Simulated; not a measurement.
YOF: moving Y off its site

YOF, P4/nmm, a = 3.860 Å, c = 5.500 Å. The structure is a Materials Project entry; whether it is the stable form wasn't checked. The program: PBE, PAW, 420 eV, Γ-centred 6×6×4 mesh on 6 atoms, Gaussian smearing 0.05 eV; no spin polarisation.

```
CELL_PARAMETERS angstrom
3.85978 0.00000 0.00000
0.00000 3.85978 0.00000
0.00000 0.00000 5.49972
ATOMIC_POSITIONS crystal
Y 0.50000 0.00000 0.70956
Y 0.00000 0.50000 0.29044
O 0.00000 0.00000 0.50000
O 0.50000 0.50000 0.50000
F 0.50000 0.50000 0.00000
F 0.00000 0.00000 0.00000
```

Atom 1 (Y) moves by x along the unit vector (1.000, 0.000, 0.000), with its periodic images; all else is held. y is the free energy of the cell over the start, F the force along the path summed over the moved atoms. Symmetry makes y even in x.

```tsv
x (Å)	y (meV)	F (eV/Å)
-0.200	?	?
-0.120	51.8	0.89
-0.040	5.6	0.28
0.000	0.0	0.00
0.060	12.7	-0.43
0.080	22.7	-0.57
0.100	35.6	-0.73
0.140	71.2	-1.06
0.160	94.1	-1.23
0.180	120.6	-1.42
```

Q: Fit y = c2 x² + c4 x⁴ to the energies of the other rows, give the force constant, and predict energy and force of the missing row.

A: Least squares on the rows shown. y = 3495.9 x² + 6994.5 x⁴. The force constant is 2 c2 = 6.99 eV/Å² (for all images moving together, not for a lone atom). The force −dy/dx at the missing row is 1.62 eV/Å (computed 1.62). At x = -0.200 the fit asked for gives 151.0 meV. The run gave 151.0 meV, the same to the digits shown.

Cost: 10 runs of about 0.91 core-minutes in all, on Intel Xeon 6975P-C (Granite Rapids) (shared hosts).

The yttrium displacement has a single minimum at the symmetric site, and the restoring force stiffens gradually as the positive quartic term grows. The fit also reproduces the energy and force at -0.200 Å, just beyond the fitted range, so higher-order terms are evidently small here.

Each Y has four O neighbours on one side and four F on the other. Moving it along x shortens one Y–O and one Y–F contact while stretching their opposites. Odd terms cancel, and the steep short-range repulsion on the compressed side probably accounts for the hardening. Formally d⁰ Y³⁺ could in principle gain covalency by moving off-centre, but its 4d states lie high above the anion p states, and any such gain is evidently too weak to overcome the repulsion along this path.

The fourfold axis through the Y site makes the harmonic stiffness the same for every in-plane direction, though the quartic term may differ along the diagonal. A positive curvature for this one displacement doesn't exclude a soft mode in which Y and the anions move together.
